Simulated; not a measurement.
# Which way does BeS + MgSe ⇌ BeSe + MgS run?

Plane-wave DFT with scalar-relativistic PAW potentials, cutoff 420 eV, Γ-centred meshes chosen by cell and gap, Gaussian smearing with energies taken to zero width. Every cell was relaxed (cell and atoms) in a run of its own, within the symmetry of its start. Functional: PBE.

Total energies hold large constants for each element; a whole number of eV per atom of each element is taken off below, which cancels in a balanced reaction.

```tsv
compound	lowest structure computed	structures tried	V (Å³/atom)	gap on mesh (eV)	E (eV per formula unit, common shift removed)
BeS	F-43m	6	14.49	3.15	-1.9655
MgSe	P6_3mc	5	26.92	2.56	-2.4025
BeSe	F-43m	3	17.35	2.67	-1.4373
MgS	Fm-3m	3	17.88	2.76	-2.7488
```

Work out the reaction energy at 0 K.

ΔE = E(BeSe) + E(MgS) − E(BeS) − E(MgSe) = 0.182 eV, or 18 kJ per mole of reaction (45 meV/atom). The left side is lower: Be takes S and Mg takes Se. All four are computed as solids; where they are solids at ordinary conditions entropy changes little. A lower structure that wasn't tried would shift the value, and mixed crystals may lie lower than either side. This functional puts MgSe lowest in P6_3mc, which isn't its usual phase at room temperature.

Cost: 4 timed runs behind this (PBE cell relaxation; inputs of 2 to 4 atoms) took 1.3 to 31 s of wall time each, on 1 to 4 threads of various Arm Neoverse and Intel Xeon processors. Launch command of the longest: `dft run input.yaml --threads 1 --pin off --max-ram 2560MiB --backend cpu --events-out ev --progress --plain --runs-dir out`. The hosts were shared, and the program was a development build.
